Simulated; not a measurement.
Input file:

```yaml
crystal:
  lattice:
    - [4.2649538736, 0.0, 0.0]
    - [0.0, 6.031555611, 0.0]
    - [0.0, 0.0, 17.0598154944]
  atoms:
    - { symbol: Bi, position: [0.0, 0.0, 0.0] }
    - { symbol: Bi, position: [0.5, 0.5, 0.125] }
    - { symbol: Sc, position: [0.0, 0.5, 0.0] }
    - { symbol: Sc, position: [0.5, 0.0, 0.125] }
    - { symbol: Bi, position: [0.0, 0.0, 0.25] }
    - { symbol: Bi, position: [0.5, 0.5, 0.375] }
    - { symbol: Sc, position: [0.0, 0.5, 0.25] }
    - { symbol: Sc, position: [0.5, 0.0, 0.375] }
    - { symbol: Sc, position: [0.0, 0.0, 0.5] }
    - { symbol: Sc, position: [0.5, 0.5, 0.625] }
    - { symbol: Bi, position: [0.0, 0.5, 0.5] }
    - { symbol: Bi, position: [0.5, 0.0, 0.625] }
    - { symbol: Sc, position: [1.0, 0.0, 0.75] }
    - { symbol: Sc, position: [0.5, 0.5, 0.875] }
    - { symbol: Bi, position: [1.0, 0.5, 0.75] }
    - { symbol: Bi, position: [0.5, 0.0, 0.875] }
basis:
  ecutwfc: 420
kpoints:
  mp_grid: { grid: [8, 6, 2] }
hamiltonian:
  xc: pbe
scf:
  occupations: { method: gaussian, width: 0.1 }
output:
  forces: true
  stress: true
  eigenvalues: true
  populations: true
  write_density: true
  write_potential: true
  elf: true
  volumetric_format: npy
relax:
  adjacent_minimum: "off"
  f_tol: 0.02
  max_steps: 45
  cell: { fix: [a, b, alpha, beta, gamma], stress_tol: 0.1 }
```

Run as
```bash
dft run input.yaml --threads 2 --pin off --max-ram 5120MiB --backend cpu --events-out ev --progress --plain --runs-dir out
```

Level of theory: DFT PBE, scalar-relativistic, plane waves, PAW.

From the run's log, abridged (iterations and final results):

```
SCF iter   1: F=—  HF=-116261.858953 eV  |F-HF|=—  |Δ(HF+E_count)|=         —  Δρ=2.90e-3  dr2=6.93e-2  ethr=1.77e-3  ⟨swp⟩=6.3  Hψ=20431  notcnv=0
SCF iter   2: F=—  HF=-116261.853474 eV  |F-HF|=—  |Δ(HF+E_count)|=   5.48e-3  Δρ=1.59e-3  dr2=1.91e-2  ethr=3.33e-5  ⟨swp⟩=1.9  Hψ=5853  notcnv=0  defer=1
SCF iter   3: F=—  HF=-116261.850802 eV  |F-HF|=—  |Δ(HF+E_count)|=   2.67e-3  Δρ=5.34e-4  dr2=3.19e-3  ethr=9.19e-6  ⟨swp⟩=2.0  Hψ=5496  notcnv=0  defer=1
SCF iter   4: F=—  HF=-116261.850318 eV  |F-HF|=—  |Δ(HF+E_count)|=   4.83e-4  Δρ=1.22e-4  dr2=1.14e-4  ethr=1.53e-6  ⟨swp⟩=2.0  Hψ=5563  notcnv=0  defer=1
SCF iter   5: F=—  HF=-116261.850304 eV  |F-HF|=—  |Δ(HF+E_count)|=   1.41e-5  Δρ=4.92e-5  dr2=1.47e-5  ethr=5.49e-8  ⟨swp⟩=2.0  Hψ=7995  notcnv=0  defer=1
SCF iter   6: F=—  HF=-116261.849653 eV  |F-HF|=—  |Δ(HF+E_count)|=   6.52e-4  Δρ=1.44e-5  dr2=1.94e-6  ethr=7.09e-9  ⟨swp⟩=2.0  Hψ=7950  notcnv=0  defer=1
SCF iter   7: F=-116261.849653 eV  HF=-116261.849653 eV  |F-HF|=3.18e-8  |Δ(HF+E_count)|=   8.58e-8  Δρ=3.31e-6  dr2=7.50e-8  ethr=4.81e-11  ⟨swp⟩=14.6  Hψ=41751  notcnv=0
SCF 1 converged in 7 iterations: F = -116261.849653 eV  dr2 = 7.50e-8
relax step   1: F+E_penalty+E_count = -116261.84965253 eV  Δ(F+E_penalty+E_count) = +0.000e0 eV  max|allowed force component| = 1.653e0 eV/Å  Δτ_max = 0.0000 Å  P = +3.122 GPa  Ω = 438.852 Å³  fix = [a, b, alpha, beta, gamma]  reactions: a +4.463, b -0.170 GPa (7 SCF iters, dr2 threshold 1.00e-7 eV, accepted)
Crystal: 16 atoms, lattice volume = 454.170 Å³
Basis set: ecut = 420 eV, 8861 PW (Γ), exchange–correlation on 60×90×240 points (8 copies of the dense FFT grid, shifted against one another)
Initial density: handed on by an earlier stage of this run
Initial wavefunctions: those handed on with the density
SCF iter   1: F=—  HF=-116264.598307 eV  |F-HF|=—  |Δ(HF+E_count)|=         —  Δρ=2.24e-2  dr2=1.14e1  ethr=3.10e-3  ⟨swp⟩=11.5  Hψ=24745  notcnv=0
SCF iter   2: F=—  HF=-116263.707099 eV  |F-HF|=—  |Δ(HF+E_count)|=   8.91e-1  Δρ=8.47e-3  dr2=1.59e0  ethr=3.10e-3  ⟨swp⟩=2.2  Hψ=6107  notcnv=0  defer=441
SCF iter   3: F=—  HF=-116263.581030 eV  |F-HF|=—  |Δ(HF+E_count)|=   1.26e-1  Δρ=4.87e-3  dr2=2.47e-1  ethr=7.65e-4  ⟨swp⟩=2.1  Hψ=5411  notcnv=0  defer=457
SCF iter   4: F=—  HF=-116263.573165 eV  |F-HF|=—  |Δ(HF+E_count)|=   7.86e-3  Δρ=2.76e-3  dr2=1.70e-1  ethr=1.19e-4  ⟨swp⟩=2.0  Hψ=5769  notcnv=0  defer=461
SCF iter   5: F=—  HF=-116263.565382 eV  |F-HF|=—  |Δ(HF+E_count)|=   7.78e-3  Δρ=1.54e-3  dr2=6.21e-2  ethr=8.16e-5  ⟨swp⟩=1.0  Hψ=4627  notcnv=0  defer=461
SCF iter   6: F=—  HF=-116263.561444 eV  |F-HF|=—  |Δ(HF+E_count)|=   3.94e-3  Δρ=5.07e-4  dr2=6.09e-3  ethr=2.98e-5  ⟨swp⟩=1.1  Hψ=4581  notcnv=0  defer=461
SCF iter   7: F=—  HF=-116263.561051 eV  |F-HF|=—  |Δ(HF+E_count)|=   3.93e-4  Δρ=6.46e-5  dr2=8.52e-5  ethr=2.93e-6  ⟨swp⟩=1.9  Hψ=4734  notcnv=0  defer=461
SCF iter   8: F=—  HF=-116263.560691 eV  |F-HF|=—  |Δ(HF+E_count)|=   3.60e-4  Δρ=1.86e-5  dr2=4.05e-6  ethr=4.10e-8  ⟨swp⟩=2.1  Hψ=8417  notcnv=0  defer=463
SCF iter   9: F=-116263.560691 eV  HF=-116263.560691 eV  |F-HF|=5.01e-7  |Δ(HF+E_count)|=   9.82e-8  Δρ=6.17e-6  dr2=6.05e-7  ethr=7.69e-10  ⟨swp⟩=20.0  Hψ=41514  notcnv=0
the search or the solves at the SCF's close seem to have found levels that the self-consistency loop had missed (the run counts 2). By its estimate they hold under 1e-12 electrons; where the run keeps them, the occupations were computed again with them
SCF 2 converged in 9 iterations: F = -116263.560691 eV  dr2 = 6.05e-7
relax step   2: F+E_penalty+E_count = -116263.56069054 eV  Δ(F+E_penalty+E_count) = -1.711e0 eV  max|allowed force component| = 3.729e-1 eV/Å  Δτ_max = 0.1950 Å  P = +1.307 GPa  Ω = 454.170 Å³  energy of the carried Pulay correction = -2.665e-3 eV  fix = [a, b, alpha, beta, gamma]  reactions: a +2.046, b -1.287 GPa (9 SCF iters, dr2 threshold 1.60e-6 eV, accepted)
Crystal: 16 atoms, lattice volume = 476.112 Å³
Basis set: ecut = 420 eV, 9295 PW (Γ), exchange–correlation on 60×90×240 points (8 copies of the dense FFT grid, shifted against one another)
SCF iter   1: F=—  HF=-116264.202353 eV  |F-HF|=—  |Δ(HF+E_count)|=         —  Δρ=1.06e-2  dr2=2.62e0  ethr=1.26e-3  ⟨swp⟩=1.1  Hψ=29901  notcnv=0
SCF iter   2: F=—  HF=-116264.003719 eV  |F-HF|=—  |Δ(HF+E_count)|=   1.99e-1  Δρ=4.31e-3  dr2=4.28e-1  ethr=1.26e-3  ⟨swp⟩=2.7  Hψ=7376  notcnv=0  defer=35
SCF iter   3: F=—  HF=-116263.960338 eV  |F-HF|=—  |Δ(HF+E_count)|=   4.34e-2  Δρ=1.33e-3  dr2=1.32e-2  ethr=2.06e-4  ⟨swp⟩=1.9  Hψ=5259  notcnv=0  defer=42
SCF iter   4: F=—  HF=-116263.958997 eV  |F-HF|=—  |Δ(HF+E_count)|=   1.34e-3  Δρ=4.51e-4  dr2=3.31e-3  ethr=6.33e-6  ⟨swp⟩=2.0  Hψ=5948  notcnv=0  defer=42
SCF iter   5: F=—  HF=-116263.958747 eV  |F-HF|=—  |Δ(HF+E_count)|=   2.49e-4  Δρ=1.43e-4  dr2=2.96e-4  ethr=1.59e-6  ⟨swp⟩=2.0  Hψ=5245  notcnv=0  defer=42
SCF iter   6: F=—  HF=-116263.958852 eV  |F-HF|=—  |Δ(HF+E_count)|=   1.05e-4  Δρ=5.30e-5  dr2=2.71e-5  ethr=1.42e-7  ⟨swp⟩=2.0  Hψ=7704  notcnv=0  defer=96
SCF iter   7: F=-116263.958850 eV  HF=-116263.958850 eV  |F-HF|=3.10e-7  |Δ(HF+E_count)|=   2.33e-6  Δρ=1.40e-5  dr2=1.39e-6  ethr=7.69e-10  ⟨swp⟩=15.9  Hψ=44978  notcnv=0
SCF 3 converged in 7 iterations: F = -116263.958850 eV  dr2 = 1.39e-6
relax step   3: F+E_penalty+E_count = -116263.95884952 eV  Δ(F+E_penalty+E_count) = -3.982e-1 eV  max|allowed force component| = 2.656e-1 eV/Å  Δτ_max = 0.0874 Å  P = -0.719 GPa  Ω = 476.112 Å³  energy of the carried Pulay correction = -6.327e-3 eV  fix = [a, b, alpha, beta, gamma]  reactions: a -0.405, b -2.325 GPa (7 SCF iters, dr2 threshold 1.60e-6 eV, accepted)
Crystal: 16 atoms, lattice volume = 485.901 Å³
Basis set: ecut = 420 eV, 9481 PW (Γ), exchange–correlation on 60×90×240 points (8 copies of the dense FFT grid, shifted against one another)
SCF iter   1: F=—  HF=-116264.296801 eV  |F-HF|=—  |Δ(HF+E_count)|=         —  Δρ=9.61e-3  dr2=2.04e0  ethr=9.85e-4  ⟨swp⟩=1.0  Hψ=28647  notcnv=0
SCF iter   2: F=—  HF=-116264.135588 eV  |F-HF|=—  |Δ(HF+E_count)|=   1.61e-1  Δρ=4.53e-3  dr2=4.66e-1  ethr=9.81e-4  ⟨swp⟩=2.4  Hψ=5662  notcnv=0
SCF iter   3: F=—  HF=-116264.082723 eV  |F-HF|=—  |Δ(HF+E_count)|=   5.29e-2  Δρ=9.99e-4  dr2=1.19e-2  ethr=2.24e-4  ⟨swp⟩=1.9  Hψ=5451  notcnv=0  defer=1
SCF iter   4: F=—  HF=-116264.081761 eV  |F-HF|=—  |Δ(HF+E_count)|=   9.62e-4  Δρ=2.52e-4  dr2=1.97e-3  ethr=5.72e-6  ⟨swp⟩=2.0  Hψ=6197  notcnv=0  defer=1
SCF iter   5: F=—  HF=-116264.081645 eV  |F-HF|=—  |Δ(HF+E_count)|=   1.16e-4  Δρ=1.13e-4  dr2=2.37e-4  ethr=9.48e-7  ⟨swp⟩=2.0  Hψ=5361  notcnv=0  defer=3
SCF iter   6: F=—  HF=-116264.081261 eV  |F-HF|=—  |Δ(HF+E_count)|=   3.84e-4  Δρ=4.32e-5  dr2=2.35e-5  ethr=1.14e-7  ⟨swp⟩=2.0  Hψ=6201  notcnv=0  defer=10
SCF iter   7: F=—  HF=-116264.081259 eV  |F-HF|=—  |Δ(HF+E_count)|=   1.74e-6  Δρ=1.64e-5  dr2=2.27e-6  ethr=1.13e-8  ⟨swp⟩=2.2  Hψ=7629  notcnv=0  defer=11
   ...
SCF iter   6: F=—  HF=-116264.384777 eV  |F-HF|=—  |Δ(HF+E_count)|=   7.57e-7  Δρ=1.65e-5  dr2=3.03e-6  ethr=3.25e-8  ⟨swp⟩=2.0  Hψ=8398  notcnv=0
SCF iter   7: F=-116264.384778 eV  HF=-116264.384778 eV  |F-HF|=9.62e-9  |Δ(HF+E_count)|=   1.74e-6  Δρ=5.43e-6  dr2=2.09e-7  ethr=7.69e-10  ⟨swp⟩=14.6  Hψ=41715  notcnv=0
SCF 11 converged in 7 iterations: F = -116264.384778 eV  dr2 = 2.09e-7
relax step  11: F+E_penalty+E_count = -116264.38477828 eV  Δ(F+E_penalty+E_count) = -4.219e-2 eV  max|allowed force component| = 4.950e-2 eV/Å  Δτ_max = 0.0665 Å  P = -1.429 GPa  Ω = 529.695 Å³  energy of the carried Pulay correction = -2.058e-3 eV  fix = [a, b, alpha, beta, gamma]  reactions: a +0.333, b -4.800 GPa (7 SCF iters, dr2 threshold 1.60e-6 eV, accepted)
Crystal: 16 atoms, lattice volume = 541.591 Å³
Basis set: ecut = 420 eV, 10557 PW (Γ), exchange–correlation on 60×90×270 points (8 copies of the dense FFT grid, shifted against one another)
SCF iter   1: F=—  HF=-116264.417066 eV  |F-HF|=—  |Δ(HF+E_count)|=         —  Δρ=4.86e-3  dr2=2.08e-1  ethr=9.83e-5  ⟨swp⟩=1.7  Hψ=25515  notcnv=0
SCF iter   2: F=—  HF=-116264.433913 eV  |F-HF|=—  |Δ(HF+E_count)|=   1.68e-2  Δρ=3.66e-3  dr2=1.78e-1  ethr=9.83e-5  ⟨swp⟩=3.0  Hψ=10111  notcnv=0  defer=1
SCF iter   3: F=—  HF=-116264.392029 eV  |F-HF|=—  |Δ(HF+E_count)|=   4.19e-2  Δρ=6.60e-4  dr2=4.32e-3  ethr=8.56e-5  ⟨swp⟩=2.0  Hψ=8130  notcnv=0  defer=3
SCF iter   4: F=—  HF=-116264.392137 eV  |F-HF|=—  |Δ(HF+E_count)|=   1.08e-4  Δρ=2.12e-4  dr2=3.69e-4  ethr=2.08e-6  ⟨swp⟩=2.0  Hψ=8083  notcnv=0  defer=3
SCF iter   5: F=—  HF=-116264.392198 eV  |F-HF|=—  |Δ(HF+E_count)|=   6.12e-5  Δρ=7.07e-5  dr2=8.93e-5  ethr=1.77e-7  ⟨swp⟩=2.0  Hψ=8799  notcnv=0  defer=3
SCF iter   6: F=—  HF=-116264.391911 eV  |F-HF|=—  |Δ(HF+E_count)|=   2.87e-4  Δρ=2.46e-5  dr2=8.40e-6  ethr=4.29e-8  ⟨swp⟩=2.0  Hψ=7026  notcnv=0  defer=4
SCF iter   7: F=—  HF=-116264.391913 eV  |F-HF|=—  |Δ(HF+E_count)|=   1.65e-6  Δρ=7.29e-6  dr2=3.10e-7  ethr=4.04e-9  ⟨swp⟩=2.0  Hψ=7446  notcnv=0  defer=4
SCF iter   8: F=-116264.391913 eV  HF=-116264.391913 eV  |F-HF|=8.29e-9  |Δ(HF+E_count)|=   2.73e-7  Δρ=1.91e-6  dr2=2.85e-8  ethr=7.36e-11  ⟨swp⟩=14.6  Hψ=38161  notcnv=0
SCF 12 converged in 8 iterations: F = -116264.391913 eV  dr2 = 2.85e-8
relax step  12: F+E_penalty+E_count = -116264.39191282 eV  Δ(F+E_penalty+E_count) = -7.135e-3 eV  max|allowed force component| = 1.004e-1 eV/Å  Δτ_max = 0.0887 Å  P = -1.278 GPa  Ω = 541.591 Å³  energy of the carried Pulay correction = -3.938e-3 eV  fix = [a, b, alpha, beta, gamma]  reactions: a +0.457, b -4.650 GPa (8 SCF iters, dr2 threshold 1.53e-7 eV, accepted)
Crystal: 16 atoms, lattice volume = 542.726 Å³
Basis set: ecut = 420 eV, 10577 PW (Γ), exchange–correlation on 60×90×270 points (8 copies of the dense FFT grid, shifted against one another)
SCF iter   1: F=—  HF=-116264.405813 eV  |F-HF|=—  |Δ(HF+E_count)|=         —  Δρ=1.57e-3  dr2=4.61e-2  ethr=2.08e-5  ⟨swp⟩=1.9  Hψ=19274  notcnv=0
SCF iter   2: F=—  HF=-116264.407067 eV  |F-HF|=—  |Δ(HF+E_count)|=   1.25e-3  Δρ=1.12e-3  dr2=4.96e-2  ethr=2.08e-5  ⟨swp⟩=2.2  Hψ=8920  notcnv=0
SCF iter   3: F=—  HF=-116264.400813 eV  |F-HF|=—  |Δ(HF+E_count)|=   6.25e-3  Δρ=2.42e-4  dr2=1.07e-3  ethr=2.08e-5  ⟨swp⟩=2.0  Hψ=5976  notcnv=0
SCF iter   4: F=—  HF=-116264.400681 eV  |F-HF|=—  |Δ(HF+E_count)|=   1.32e-4  Δρ=6.74e-5  dr2=2.64e-5  ethr=5.16e-7  ⟨swp⟩=2.0  Hψ=8351  notcnv=0
SCF iter   5: F=—  HF=-116264.400388 eV  |F-HF|=—  |Δ(HF+E_count)|=   2.93e-4  Δρ=1.48e-5  dr2=1.15e-6  ethr=1.27e-8  ⟨swp⟩=2.0  Hψ=8310  notcnv=0
SCF iter   6: F=-116264.400389 eV  HF=-116264.400389 eV  |F-HF|=1.65e-8  |Δ(HF+E_count)|=   5.93e-7  Δρ=4.57e-6  dr2=1.31e-7  ethr=3.03e-10  ⟨swp⟩=14.2  Hψ=38442  notcnv=0
SCF 13 converged in 6 iterations: F = -116264.400389 eV  dr2 = 1.31e-7
relax step  13: F+E_penalty+E_count = -116264.40038877 eV  Δ(F+E_penalty+E_count) = -8.476e-3 eV  max|allowed force component| = 1.324e-2 eV/Å  Δτ_max = 0.0198 Å  P = -1.515 GPa  Ω = 542.726 Å³  energy of the carried Pulay correction = -4.121e-3 eV  fix = [a, b, alpha, beta, gamma]  reactions: a +0.231, b -4.729 GPa (6 SCF iters, dr2 threshold 6.30e-7 eV, accepted)
Basis set: ecut = 420 eV, 10577 PW (Γ), exchange–correlation on 60×90×288 points (8 copies of the dense FFT grid, shifted against one another)
SCF iter   1: F=—  HF=-116264.388624 eV  |F-HF|=—  |Δ(HF+E_count)|=         —  Δρ=3.50e-4  dr2=6.78e-5  ethr=1.36e-7  ⟨swp⟩=4.7  Hψ=34197  notcnv=0
SCF iter   2: F=—  HF=-116264.403771 eV  |F-HF|=—  |Δ(HF+E_count)|=   1.51e-2  Δρ=4.37e-5  dr2=1.04e-4  ethr=3.26e-8  ⟨swp⟩=3.1  Hψ=7008  notcnv=0
SCF iter   3: F=—  HF=-116264.403752 eV  |F-HF|=—  |Δ(HF+E_count)|=   1.87e-5  Δρ=2.11e-5  dr2=6.97e-6  ethr=3.26e-8  ⟨swp⟩=2.0  Hψ=6131  notcnv=0
SCF iter   4: F=—  HF=-116264.403795 eV  |F-HF|=—  |Δ(HF+E_count)|=   4.29e-5  Δρ=1.32e-5  dr2=6.62e-6  ethr=3.35e-9  ⟨swp⟩=2.0  Hψ=8716  notcnv=0
SCF iter   5: F=—  HF=-116264.403798 eV  |F-HF|=—  |Δ(HF+E_count)|=   3.07e-6  Δρ=4.46e-6  dr2=2.88e-7  ethr=3.18e-9  ⟨swp⟩=2.0  Hψ=5976  notcnv=0
SCF iter   6: F=—  HF=-116264.403798 eV  |F-HF|=—  |Δ(HF+E_count)|=   2.30e-7  Δρ=1.65e-6  dr2=2.08e-8  ethr=1.38e-10  ⟨swp⟩=2.0  Hψ=8503  notcnv=0
SCF iter   7: F=—  HF=-116264.403798 eV  |F-HF|=—  |Δ(HF+E_count)|=   1.72e-9  Δρ=3.15e-7  dr2=8.71e-10  ethr=1.00e-11  ⟨swp⟩=2.0  Hψ=8880  notcnv=0
SCF iter   8: F=-116264.403798 eV  HF=-116264.403798 eV  |F-HF|=1.46e-11  |Δ(HF+E_count)|=   1.88e-9  Δρ=1.16e-7  dr2=1.48e-10  ethr=1.00e-12  ⟨swp⟩=9.3  Hψ=25590  notcnv=0
SCF 14 converged in 8 iterations: F = -116264.403798 eV  dr2 = 1.48e-10
SCF converged after 8 iterations
Free energy (F): -116264.403798 eV
Harris-Foulkes:  -116264.403798 eV  (|F-HF|=1.46e-11)
Internal energy: -116264.372218 eV  (E = F + TS)
E sigma→0 (E₀):  -116264.388008 eV
Entropy (-TS):   -0.031580 eV (-1.974 meV/atom)
Fermi energy:    8.068367 eV
--- Per-component energies (eV) ---
  E_band       = -2534.580750
  E_kinetic    = 4509.062979
  E_local      = -24346.782040  (includes V_loc(G=0)·N_el)
  E_nonlocal   = 5126.881003
  E_hartree    = 8788.526486
  E_xc         = -2037.040049
  E_vxc        = -2178.827972  (∫ρ·V_xc dr)
  E_paw        = -92954.983552  (= ΣΔE_a)
  E_vpaw       = -3221.964029  (= ΣTr[D̂ρ^β])
  E_aug_tail   = -0.003442  (compensation charges beyond the density's cutoff)
  E_ewald      = -15350.033604
  E_smearing   = -0.031580  (= −TS)
--- Forces (eV/Å), atoms counted from 1 ---
  atom   1  Bi     0.00000000     0.00000000     0.00185845
  atom   2  Bi     0.00000000     0.00000000    -0.00215305
  atom   3  Sc     0.00000000     0.00000000     0.01329558
  atom   4  Sc     0.00000000     0.00000000    -0.00124484
  atom   5  Bi     0.00000000     0.00000000     0.00215305
  atom   6  Bi     0.00000000     0.00000000    -0.00185845
  atom   7  Sc     0.00000000     0.00000000     0.00124484
  atom   8  Sc     0.00000000     0.00000000    -0.01329558
  atom   9  Sc     0.00000000     0.00000000     0.01329558
  atom  10  Sc     0.00000000     0.00000000    -0.00124484
  atom  11  Bi     0.00000000     0.00000000     0.00185845
  atom  12  Bi     0.00000000     0.00000000    -0.00215305
  atom  13  Sc     0.00000000     0.00000000     0.00124484
  atom  14  Sc     0.00000000     0.00000000    -0.01329558
  atom  15  Bi     0.00000000     0.00000000     0.00215305
  atom  16  Bi     0.00000000     0.00000000    -0.00185845
--- Stress (GPa, compression-positive) ---
        0.225289       0.000000       0.000000
        0.000000      -4.734507       0.000000
        0.000000       0.000000      -0.053286
  P = ⅓ Tr σ = -1.5208 GPa (-15.208 kbar)
--- Band table (eV; the first three rows and the last of 40) ---
  k-point 0: bands = ["-42.4752", "-42.4752", "-42.4752", "-42.4752", "-42.0766", "-42.0766", "-42.0762", "-42.0762", "-21.2151", "-21.2150", "-21.2147", "-21.2146", "-21.1068", "-21.1067", "-21.1067", "-21.1066", "-20.9744", "-20.9744", "-20.9743", "-20.9743", "-20.7424", "-20.7424", "-20.7374", "-20.7374", "-20.6841", "-20.6841", "-20.6805", "-20.6805", "-20.6709", "-20.6709", "-20.6687", "-20.6687", "-14.2060", "-14.2060", "-14.2050", "-14.2050", "-14.2026", "-14.2026", "-14.1990", "-14.1990", "-14.1601", "-14.1601", "-14.1560", "-14.1560", "-14.1540", "-14.1540", "-14.1519", "-14.1519", "-14.1359", "-14.1359", "-14.1327", "-14.1327", "-13.7355", "-13.7355", "-13.7349", "-13.7349", "-13.7 ...
  k-point 1: bands = ["-42.4752", "-42.4752", "-42.4752", "-42.4752", "-42.0766", "-42.0766", "-42.0762", "-42.0762", "-21.2150", "-21.2150", "-21.2146", "-21.2146", "-21.1068", "-21.1068", "-21.1066", "-21.1066", "-20.9744", "-20.9744", "-20.9743", "-20.9743", "-20.7424", "-20.7424", "-20.7374", "-20.7374", "-20.6841", "-20.6841", "-20.6805", "-20.6805", "-20.6709", "-20.6709", "-20.6687", "-20.6687", "-14.2060", "-14.2060", "-14.2050", "-14.2050", "-14.2026", "-14.2026", "-14.1990", "-14.1990", "-14.1601", "-14.1601", "-14.1560", "-14.1560", "-14.1540", "-14.1540", "-14.1519", "-14.1519", "-14.1359", "-14.1359", "-14.1327", "-14.1327", "-13.7355", "-13.7355", "-13.7349", "-13.7349", "-13.7 ...
  k-point 2: bands = ["-42.4752", "-42.4752", "-42.4752", "-42.4752", "-42.0766", "-42.0766", "-42.0762", "-42.0762", "-21.2150", "-21.2150", "-21.2147", "-21.2146", "-21.1068", "-21.1067", "-21.1067", "-21.1066", "-20.9750", "-20.9750", "-20.9750", "-20.9749", "-20.7436", "-20.7436", "-20.7393", "-20.7393", "-20.6838", "-20.6838", "-20.6807", "-20.6807", "-20.6708", "-20.6708", "-20.6689", "-20.6689", "-14.2057", "-14.2057", "-14.2023", "-14.2023", "-14.1999", "-14.1999", "-14.1997", "-14.1997", "-14.1604", "-14.1604", "-14.1547", "-14.1547", "-14.1540", "-14.1540", "-14.1499", "-14.1499", "-14.1368", "-14.1368", "-14.1340", "-14.1340", "-13.7350", "-13.7349", "-13.7338", "-13.7338", "-13.7 ...
  k-point 39: bands = ["-42.4747", "-42.4747", "-42.4747", "-42.4747", "-42.0759", "-42.0759", "-42.0759", "-42.0759", "-21.2138", "-21.2138", "-21.2138", "-21.2138", "-21.1183", "-21.1183", "-21.1183", "-21.1183", "-20.9761", "-20.9761", "-20.9761", "-20.9761", "-20.7447", "-20.7447", "-20.7447", "-20.7447", "-20.6821", "-20.6821", "-20.6821", "-20.6821", "-20.6816", "-20.6816", "-20.6816", "-20.6816", "-14.2067", "-14.2067", "-14.2067", "-14.2067", "-14.1870", "-14.1870", "-14.1870", "-14.1870", "-14.1481", "-14.1481", "-14.1481", "-14.1481", "-14.1442", "-14.1442", "-14.1442", "-14.1442", "-14.1408", "-14.1408", "-14.1408", "-14.1408", "-13.7346", "-13.7346", "-13.7346", "-13.7346", "-13. ...
--- Relaxed structure (12 steps of the walk, 11 accepted, 2 SCFs on fresh bases) ---
  F+E_penalty+E_count = -116264.40379822 eV   max|allowed force component| = 1.330e-2 eV/Å   (the final SCF, on the basis selected at the relaxed cell)
  cell:  # Å, volume = 542.7260 Å³
    - [4.2649538736, -9.45850477e-128, 2.20982833e-127]
    - [-1.33763457e-127, 6.031555611, -1.55280520e-126]
    - [8.83931335e-127, -4.39199636e-126, 21.09778751]
  atoms:
    - { symbol: Bi, position: [0.0, 0.0, 0.02195050] }
    - { symbol: Bi, position: [0.5, 0.5, 0.14429134] }
    - { symbol: Sc, position: [0.0, 0.5, 0.05177611] }
    - { symbol: Sc, position: [0.5, 0.0, 0.12593385] }
    - { symbol: Bi, position: [0.0, 0.0, 0.23070865] }
    - { symbol: Bi, position: [0.5, 0.5, 0.35304949] }
    - { symbol: Sc, position: [0.0, 0.5, 0.24906614] }
    - { symbol: Sc, position: [0.5, 0.0, 0.32322388] }
    - { symbol: Sc, position: [0.0, 0.0, 0.55177611] }
    - { symbol: Sc, position: [0.5, 0.5, 0.62593385] }
    - { symbol: Bi, position: [0.0, 0.5, 0.52195050] }
    - { symbol: Bi, position: [0.5, 0.0, 0.64429134] }
    - { symbol: Sc, position: [1.0, 0.0, 0.74906614] }
    - { symbol: Sc, position: [0.5, 0.5, 0.82322388] }
    - { symbol: Bi, position: [1.0, 0.5, 0.73070865] }
    - { symbol: Bi, position: [0.5, 0.0, 0.85304949] }
--- Löwdin populations: 16 sites ---
  site symbol q [e]
     0     Bi     15.6362
     1     Bi     15.6552
     2     Sc     10.2377
     3     Sc     10.2956
     4     Bi     15.6552
     5     Bi     15.6362
     6     Sc     10.2956
     7     Sc     10.2377
     8     Sc     10.2377
     9     Sc     10.2956
    10     Bi     15.6362
    11     Bi     15.6552
    12     Sc     10.2956
    13     Sc     10.2377
    14     Bi     15.6552
    15     Bi     15.6362
  spilling = 0.003369 (of n_electrons = 208.000000)
```

The relaxation met its thresholds.

It took 18 min on 2 threads of Intel(R) Xeon(R) Platinum 8375C CPU @ 2.90GHz (Ice Lake), on a shared host, peak memory 2.3 GiB.

Spin–orbit coupling is left out, which can shift energies with elements as heavy as these.